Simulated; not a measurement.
LiMg:

```
Mg Li
1.0
     3.41533    0.00000    0.00000
     0.00000    3.41533    0.00000
     0.00000    0.00000    3.41533
Mg Li
1 1
Direct
  0.50000 0.50000 0.50000
  0.00000 0.00000 0.00000
```

The cell comes from a database or a generator and needn't be the stable form of this composition.

| Quantity | Value |
| --- | --- |
| Program | unnamed code |
| Task | relaxation of cell and atoms |
| Functional | PBEsol |
| Dispersion | D3(BJ)-ATM |
| Potentials or basis | built-in PAW |
| Cutoff | 420 eV (not typed: the program's choice for these potentials) |
| k mesh | 8 × 8 × 8 |
| Occupations | fermi-dirac, width 0.05 eV |
| Spin | no spin polarisation |

At the start: volume 19.92 Å³/atom.

Task: Where does the relaxation end?

Result: It ends after 3 steps and the volume is 18.73 Å³/atom (-6.0 %); space group Pm-3m (No. 221, to 0.05 Å).

The path:
```tsv
step	energy change (eV)	largest force (eV/Å)	volume (Å³)
1	0.0000	0.0000	39.84
2	-0.0133	0.0000	37.46
3	-0.0133	0.0000	37.46
```

Final structure:
```xyz
2
Lattice="3.3460 0.0000 0.0000 0.0000 3.3460 0.0000 0.0000 0.0000 3.3460" Properties=species:S:1:pos:R:3 pbc="T T T"
Mg    1.6730    1.6730    1.6730
Li    0.0000    0.0000    0.0000
```

Caveat: the plane-wave basis is chosen anew once the cell has moved, so the energies of steps on either side of that aren't comparable; pairwise dispersion overbinds metals, which lowers pressure and volume; the PAW data sets come from PBE, with cores solved anew for the run's functional, which leaves a small shift of forces and pressure.

The run behind this (2 atoms in its input) needed 2.1 s of wall time on 2 threads of Intel Xeon Platinum 8259CL (Skylake/Cascade Lake), with a peak memory of 0.36 GiB. Command: `dft run input.yaml --threads 2 --pin off --max-ram 5632MiB --backend cpu --events-out ev --progress --plain --runs-dir out`. The host was shared, and the program was a development build.
